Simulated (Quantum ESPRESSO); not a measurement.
# ZrPbO3 (Pm-3m) in Quantum ESPRESSO: equation of state

Aim: energy against volume of ZrPbO3 in PBEsol, for its equilibrium volume and stiffness.

Program: Quantum ESPRESSO 7.5. These are calculated values, not measurements. Logs are shortened: lines on timing, memory, paths and dates and some standing lists are left out, and cuts for length are marked.

## (1) The crystal as given

The structure is cubic, space group Pm-3m (No. 221). Conventional cell: a = 4.209 Å, b = 4.209 Å, c = 4.209 Å, α = 90.00°, β = 90.00°, γ = 90.00°. Pb (site symmetry m-3m) is surrounded by 12 O at 2.98 Å. Zr (site symmetry m-3m) is surrounded by 6 O at 2.10 Å. Around O (site symmetry 4/mmm) lie 2 Zr at 2.10 Å.

The cell is a database's computed one.

## (2) Single point, PBEsol, 14.02 Å³/atom

Contents of pw.in:

```
&CONTROL
  calculation = 'scf'
  prefix = 'pwscf'
  outdir = './tmp'
  pseudo_dir = './pseudo'
  tprnfor = .true.
  tstress = .true.
  disk_io = 'nowf'
/
&SYSTEM
  ibrav = 0
  nat = 5
  ntyp = 3
  ecutwfc = 45
  ecutrho = 360
  nbnd = 31
  occupations = 'smearing'
  smearing = 'fd'
  degauss = 0.00367493
/
&ELECTRONS
  conv_thr = 1d-09
  electron_maxstep = 120
  mixing_beta = 0.5
/
ATOMIC_SPECIES
Pb   207.2000 pb_pbesol_v1.uspp.F.UPF
Zr    91.2240 zr_pbesol_v1.uspp.F.UPF
O     15.9990 o_pbesol_v1.2.uspp.F.UPF
CELL_PARAMETERS angstrom
   4.1230122993    0.0000000000    0.0000000000
   0.0000000000    4.1230122993    0.0000000000
   0.0000000000    0.0000000000    4.1230122993
ATOMIC_POSITIONS crystal
Pb     0.5000000000    0.5000000000    0.5000000000
Zr     0.0000000000    0.0000000000    0.0000000000
O      0.0000000000    0.5000000000    0.0000000000
O      0.0000000000    0.0000000000    0.5000000000
O      0.5000000000    0.0000000000    0.0000000000
K_POINTS automatic
6 6 6 0 0 0
```

Potentials or basis: GBRV 1.5 PBEsol.

Command:

```bash
OMP_NUM_THREADS=1 mpirun -n 2 pw.x -nk 2 -in pw.in > pw.out
```

pw.out:

```text
This program is part of the open-source Quantum ESPRESSO suite
     for quantum simulation of materials; please cite
         "P. Giannozzi et al., J. Phys.:Condens. Matter 21 395502 (2009);
         "P. Giannozzi et al., J. Phys.:Condens. Matter 29 465901 (2017);
         "P. Giannozzi et al., J. Chem. Phys. 152 154105 (2020);
     in publications or presentations arising from this work. More details at

     Message from routine setup:
     using ibrav=0 with symmetry is DISCOURAGED, use correct ibrav instead

     K-points division:     npool     =       2
     Subspace diagonalization in iterative solution of the eigenvalue problem:
     a serial algorithm will be used

     G-vector sticks info
     --------------------
     sticks:   dense  smooth     PW     G-vecs:    dense   smooth      PW
     Sum        1741     869    261                54531    19309    3239

     Using Slab Decomposition

     bravais-lattice index     =            0
     lattice parameter (alat)  =       7.7914  a.u.
     unit-cell volume          =     472.9775 (a.u.)^3
     number of atoms/cell      =            5
     number of atomic types    =            3
     number of electrons       =        44.00
     number of Kohn-Sham states=           31
     kinetic-energy cutoff     =      45.0000  Ry
     charge density cutoff     =     360.0000  Ry
     scf convergence threshold =      1.0E-09
     mixing beta               =       0.5000
     number of iterations used =            8  plain     mixing
     Exchange-correlation= SLA  PW   PSX  PSC
                           (   1   4  10   8   0   0   0)

     celldm(1)=   7.791364  celldm(2)=   0.000000  celldm(3)=   0.000000
     celldm(4)=   0.000000  celldm(5)=   0.000000  celldm(6)=   0.000000

     crystal axes: (cart. coord. in units of alat)
               a(1) = (   1.000000   0.000000   0.000000 )
               a(2) = (   0.000000   1.000000   0.000000 )
               a(3) = (   0.000000   0.000000   1.000000 )

     reciprocal axes: (cart. coord. in units 2 pi/alat)
               b(1) = (  1.000000  0.000000  0.000000 )
               b(2) = (  0.000000  1.000000  0.000000 )
               b(3) = (  0.000000  0.000000  1.000000 )

     PseudoPot. # 1 for Pb read from file:
     pb_pbesol_v1.uspp.F.UPF
     Pseudo is Ultrasoft + core correction, Zval = 14.0
     Generated by new atomic code, or converted to UPF format
     Using radial grid of  899 points,  6 beta functions with:
                l(1) =   0
                l(2) =   0
                l(3) =   1
                l(4) =   1
                l(5) =   2
                l(6) =   2
     Q(r) pseudized with  6 coefficients,  rinner =    1.000   1.000   1.000
                                                       1.000   1.000

     PseudoPot. # 2 for Zr read from file:
     zr_pbesol_v1.uspp.F.UPF
     Pseudo is Ultrasoft + core correction, Zval = 12.0
     Generated by new atomic code, or converted to UPF format
     Using radial grid of  887 points,  6 beta functions with:
                l(1) =   0
                l(2) =   0
                l(3) =   1
                l(4) =   1
                l(5) =   2
                l(6) =   2
     Q(r) pseudized with  6 coefficients,  rinner =    1.200   1.200   1.200
                                                       1.200   1.200

     PseudoPot. # 3 for O  read from file:
     o_pbesol_v1.2.uspp.F.UPF
     Pseudo is Ultrasoft + core correction, Zval =  6.0
     Generated by new atomic code, or converted to UPF format
     Using radial grid of  737 points,  5 beta functions with:
                l(1) =   0
                l(2) =   0
                l(3) =   1
                l(4) =   1
                l(5) =   2
     Q(r) pseudized with  8 coefficients,  rinner =    0.900   0.900   0.900
                                                       0.900   0.900

     atomic species   valence    mass     pseudopotential
     Pb               14.00   207.20000     Pb( 1.00)
     Zr               12.00    91.22400     Zr( 1.00)
     O                 6.00    15.99900     O ( 1.00)

     48 Sym. Ops., with inversion, found

   Cartesian axes

     site n.     atom                  positions (alat units)
         1        Pb     tau(   1) = (   0.5000000   0.5000000   0.5000000  )
         2        Zr     tau(   2) = (   0.0000000   0.0000000   0.0000000  )
         3        O      tau(   3) = (   0.0000000   0.5000000   0.0000000  )
         4        O      tau(   4) = (   0.0000000   0.0000000   0.5000000  )
         5        O      tau(   5) = (   0.5000000   0.0000000   0.0000000  )

     number of k points=    20  Fermi-Dirac smearing, width (Ry)=  0.0037
                       cart. coord. in units 2pi/alat
        k(    1) = (   0.0000000   0.0000000   0.0000000), wk =   0.0092593
        k(    2) = (   0.0000000   0.0000000   0.1666667), wk =   0.0555556
        k(    3) = (   0.0000000   0.0000000   0.3333333), wk =   0.0555556
        k(    4) = (   0.0000000   0.0000000  -0.5000000), wk =   0.0277778
        k(    5) = (   0.0000000   0.1666667   0.1666667), wk =   0.1111111
        k(    6) = (   0.0000000   0.1666667   0.3333333), wk =   0.2222222
[... 12 lines left out ...]
        k(   19) = (   0.3333333  -0.5000000  -0.5000000), wk =   0.0555556
        k(   20) = (  -0.5000000  -0.5000000  -0.5000000), wk =   0.0092593

     Dense  grid:    54531 G-vectors     FFT dimensions: (  48,  48,  48)

     Smooth grid:    19309 G-vectors     FFT dimensions: (  36,  36,  36)

     Check: negative core charge=   -0.000003

     Initial potential from superposition of free atoms

     starting charge      43.9959, renormalised to      44.0000

     negative rho (up, down):  7.745E-02 0.000E+00
     Starting wfcs are   34 randomized atomic wfcs

     Self-consistent Calculation

     iteration #  1     ecut=    45.00 Ry     beta= 0.50
     Davidson diagonalization with overlap
     ethr =  1.00E-02,  avg # of iterations =  3.5

     negative rho (up, down):  7.835E-02 0.000E+00

     total energy              =    -359.51572969 Ry
     estimated scf accuracy    <       1.78085848 Ry

     iteration #  2     ecut=    45.00 Ry     beta= 0.50
     Davidson diagonalization with overlap
     ethr =  4.05E-03,  avg # of iterations =  2.0
[... 19 lines left out ...]
     negative rho (up, down):  8.101E-02 0.000E+00

     total energy              =    -360.17498907 Ry
     estimated scf accuracy    <       0.00129385 Ry

     iteration #  5     ecut=    45.00 Ry     beta= 0.50
     Davidson diagonalization with overlap
     c_bands:  1 eigenvalues not converged
     c_bands:  1 eigenvalues not converged
     c_bands:  1 eigenvalues not converged
     ethr =  2.94E-06,  avg # of iterations =  7.7

     negative rho (up, down):  8.128E-02 0.000E+00

     total energy              =    -360.17508375 Ry
     estimated scf accuracy    <       0.00005878 Ry

     iteration #  6     ecut=    45.00 Ry     beta= 0.50
     Davidson diagonalization with overlap
     c_bands:  1 eigenvalues not converged
     ethr =  1.34E-07,  avg # of iterations = 11.4

     negative rho (up, down):  8.135E-02 0.000E+00

     total energy              =    -360.17512369 Ry
     estimated scf accuracy    <       0.00002270 Ry

     iteration #  7     ecut=    45.00 Ry     beta= 0.50
     Davidson diagonalization with overlap
     ethr =  5.16E-08,  avg # of iterations =  2.5
[... 24 lines left out ...]
     iteration # 10     ecut=    45.00 Ry     beta= 0.50
     Davidson diagonalization with overlap
     ethr =  6.68E-11,  avg # of iterations =  4.3

     negative rho (up, down):  8.138E-02 0.000E+00

     End of self-consistent calculation

          k = 0.0000 0.0000 0.0000 (  2469 PWs)   bands (ev):

   -36.6962 -14.9633 -14.9633 -14.9633  -6.7784  -6.3509  -6.3509  -5.6323
    -5.6323  -5.6323  -5.4658  -5.4658   3.7985   7.3916   7.3916   7.3916
     8.9102   8.9102   8.9102   9.6041   9.6041   9.6041  13.7090  13.7090
    13.7090  16.5517  16.5517  16.5517  17.7843  17.7843  19.1949

          k = 0.0000 0.0000 0.1667 (  2425 PWs)   bands (ev):

   -36.6952 -15.0461 -14.9613 -14.9613  -6.6631  -6.3094  -6.1814  -5.6375
    -5.6375  -5.6317  -5.5101  -5.4216   3.5372   7.4100   7.4100   7.5689
     8.7318   8.7318   8.8453   8.9769   9.5627   9.5627  13.7201  14.2410
    14.2410  15.2206  16.4126  16.4126  17.8328  18.7152  19.1997
[... 43 lines left out ...]
          k = 0.0000 0.3333-0.5000 (  2412 PWs)   bands (ev):

   -36.6894 -15.2673 -15.1909 -14.9486  -6.5048  -5.6747  -5.6562  -5.6503
    -5.6372  -5.4197  -5.3670  -5.0207   2.6508   6.0766   6.8208   7.2717
     7.7007   7.7678   7.9750   8.8765   9.2860   9.7476  13.9795  14.5918
    14.6394  15.4224  16.0995  17.0175  18.8168  19.2090  22.0854

          k = 0.0000-0.5000-0.5000 (  2408 PWs)   bands (ev):

   -36.6885 -15.2641 -15.2641 -14.9464  -6.5451  -5.6611  -5.6571  -5.6571
    -5.6027  -5.3449  -5.0425  -5.0425   2.5575   5.9928   6.2596   7.4882
     7.4882   7.8310   7.8310   8.3926   9.2464   9.9700  14.3285  14.4827
    14.4827  16.0063  16.0063  17.3275  18.8045  19.2096  22.2225

          k = 0.1667 0.1667 0.1667 (  2394 PWs)   bands (ev):

   -36.6933 -15.0439 -15.0402 -15.0402  -6.3746  -6.0893  -6.0893  -5.6478
    -5.6478  -5.6130  -5.4439  -5.4439   3.2132   7.1366   7.1366   7.9887
     8.2473   8.2473   8.9714   8.9714   9.0767   9.1472  13.8529  14.7563
    14.7563  15.2191  15.6558  15.6558  19.1976  19.1976  19.2064
[... 22 lines left out ...]
          k = 0.1667 0.3333-0.5000 (  2416 PWs)   bands (ev):

   -36.6885 -15.2649 -15.1887 -15.0301  -6.2795  -5.7842  -5.7214  -5.6507
    -5.6206  -5.3436  -5.2252  -4.9586   2.8059   6.0753   6.3183   6.6621
     6.8808   8.1196   8.3526   8.9099   9.0358   9.7396  14.0675  14.2088
    15.3938  15.8555  16.3751  17.0145  19.2084  19.7848  22.0560

          k = 0.1667-0.5000-0.5000 (  2432 PWs)   bands (ev):

   -36.6875 -15.2619 -15.2619 -15.0278  -6.3261  -5.7292  -5.7292  -5.6458
    -5.6020  -5.2674  -4.9505  -4.9505   2.7752   5.9968   6.2566   6.4217
     6.4217   7.6686   8.3778   8.9215   8.9215   9.9631  14.5883  14.5883
    14.8074  16.3510  16.3510  17.3393  19.2087  19.7408  21.8115

          k = 0.3333 0.3333 0.3333 (  2419 PWs)   bands (ev):

   -36.6875 -15.1881 -15.1859 -15.1859  -5.9394  -5.8704  -5.8704  -5.6261
    -5.6261  -5.1596  -5.0732  -5.0732   3.0768   5.8977   5.8977   6.7124
     6.7124   7.0878   7.5964   9.5334   9.5334   9.6613  13.6745  15.3625
    15.3625  16.5170  16.5170  16.6871  19.2077  21.4559  21.4559

          k = 0.3333 0.3333-0.5000 (  2400 PWs)   bands (ev):

   -36.6866 -15.2599 -15.1848 -15.1837  -5.9607  -5.9072  -5.8031  -5.6227
    -5.6106  -5.0680  -5.0263  -4.8506   3.1771   5.6312   5.8475   6.1084
     6.7058   6.9980   7.0225   9.5929   9.6410   9.7790  14.5501  14.6770
    15.7621  16.6038  16.9531  17.0312  19.2082  20.9830  21.9280

          k = 0.3333-0.5000-0.5000 (  2400 PWs)   bands (ev):

   -36.6856 -15.2575 -15.2575 -15.1820  -5.9872  -5.8374  -5.8374  -5.6150
    -5.6004  -4.9739  -4.8016  -4.8016   3.4025   5.5709   5.5709   6.0049
     6.2192   6.2459   6.9063   9.7175   9.7175   9.9493  15.1924  15.1924
    15.4894  16.9929  16.9929  17.3651  19.2083  20.6453  21.6455

          k =-0.5000-0.5000-0.5000 (  2440 PWs)   bands (ev):

   -36.6847 -15.2553 -15.2553 -15.2553  -5.8816  -5.8816  -5.8816  -5.5997
    -5.5997  -4.7366  -4.7366  -4.7366   4.0496   5.2668   5.2668   5.2668
     6.0089   6.0089   6.4185   9.9425   9.9425   9.9425  15.7382  15.7382
    15.7382  17.3789  17.3789  17.3789  19.2071  20.5760  20.5760

     the Fermi energy is    11.2537 ev

!    total energy              =    -360.17513089 Ry
     estimated scf accuracy    <          3.2E-10 Ry
     smearing contrib. (-TS)   =      -0.00000000 Ry
     internal energy E=F+TS    =    -360.17513089 Ry

     The total energy is F=E-TS. E is the sum of the following terms:
     one-electron contribution =     -61.75772930 Ry
     hartree contribution      =      60.92765756 Ry
     xc contribution           =    -102.46859936 Ry
     ewald contribution        =    -256.87645979 Ry

     convergence has been achieved in  10 iterations

     negative rho (up, down):  8.138E-02 0.000E+00

     Forces acting on atoms (cartesian axes, Ry/au):

     atom    1 type  1   force =     0.00000000    0.00000000    0.00000000
     atom    2 type  2   force =     0.00000000    0.00000000    0.00000000
     atom    3 type  3   force =     0.00000000    0.00000000    0.00000000
     atom    4 type  3   force =     0.00000000    0.00000000    0.00000000
     atom    5 type  3   force =     0.00000000    0.00000000    0.00000000

     Total force =     0.000000     Total SCF correction =     0.000000

     Computing stress (Cartesian axis) and pressure

     negative rho (up, down):  8.138E-02 0.000E+00
          total   stress  (Ry/bohr**3)                   (kbar)     P=       21.95
   0.00014923   0.00000000   0.00000000           21.95        0.00        0.00
   0.00000000   0.00014923   0.00000000            0.00       21.95        0.00
   0.00000000   0.00000000   0.00014923            0.00        0.00       21.95

=------------------------------------------------------------------------------=
   JOB DONE.
=------------------------------------------------------------------------------=
```

It took 19 s on 2 MPI ranks of Arm Neoverse V2, shared host; peak memory 0.34 GiB.

What came out:

```yaml
Free_energy: -4900.4323 eV
Pressure: 2.2 GPa
Band_gap_on_the_k_mesh: 2.37 eV, direct
```

Caveat: spin-orbit coupling is left out, which as a rule narrows the gap of such compounds by several tenths of an eV.

(Continued in part 2 of 2.)
